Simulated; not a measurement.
Runs of the program on CuF2. The structure is tetragonal, space group I4/mmm (No. 139). Conventional cell: a = 3.733 Å, b = 3.733 Å, c = 11.934 Å, α = 90.00°, β = 90.00°, γ = 90.00°. Cu (site symmetry 4/mmm) is surrounded by 4 F at 1.87 Å. F (site symmetry mmm) is surrounded by 2 Cu at 1.87 Å. The cell comes from a database or a generator and needn't be the stable form of this composition.

| task | level | U | cell | points for each segment of the path | hubbard projectors | double counting | gap on the mesh (eV) | pressure (GPa) |
| --- | --- | --- | --- | --- | --- | --- | --- | --- |
| band structure | PBEsol | - | as given | 14 | - | - | none | (a) |
| band structure | LDA | - | as given | 14 | - | - | none | -3.4 |
| relaxation of cell and atoms | PBEsol+D3(BJ)+ATM | - | relaxed | - | - | - | none | 0.0 |
| band structure | PBEsol+U | Cu d U = 6 eV | as given | 14 | ortho-atomic (the default) | fll (the default) | none | -0.6 |
| band structure | PBEsol+U | Cu d U = 8 eV | as given | 14 | ortho-atomic (the default) | fll (the default) | none | -0.3 |

Alike in all rows: potentials or basis built-in PAW; no spin polarisation; k mesh 10 × 10 × 10; cutoff (eV) 420; smearing fermi-dirac 0.05 eV.

Problem. Estimate the missing entries.

Solution. (a) -1.2.

Caveats: an odd number of electrons without spin polarisation forces a metal; a magnetic or distorted state may lie lower; the run has no spin polarisation; the PAW data sets come from PBE, with cores solved anew for the run's functional, which leaves a small shift of forces and pressure; semilocal functionals often make such compounds metallic where correlation or magnetic order opens a gap, which also shifts bond lengths (some runs); U without spin polarisation on a metal has little footing (some runs).

A k mesh can miss the band edges.

A gap of «none» marks a metal or a gap under the smearing width.

Not every run made on this cell is shown here.

Cost: 5 timed runs behind this (inputs of 3 atoms) took 20 s to 3.8 min of wall time each (median 29 s), on 2 threads of Intel Xeon at 2.5 GHz (Skylake/Cascade Lake). Among them: LDA band structure, 20 s; PBEsol band structure, 21 s; PBEsol+U band structure (2 runs), 29 to 30 s each. Launch command: `dft run input.yaml --threads 2 --pin off --max-ram 5632MiB --backend cpu --events-out ev --progress --plain --runs-dir out`. The times give a sense of scale, and aren't a controlled comparison. The hosts were shared with other jobs. The program was a development build.
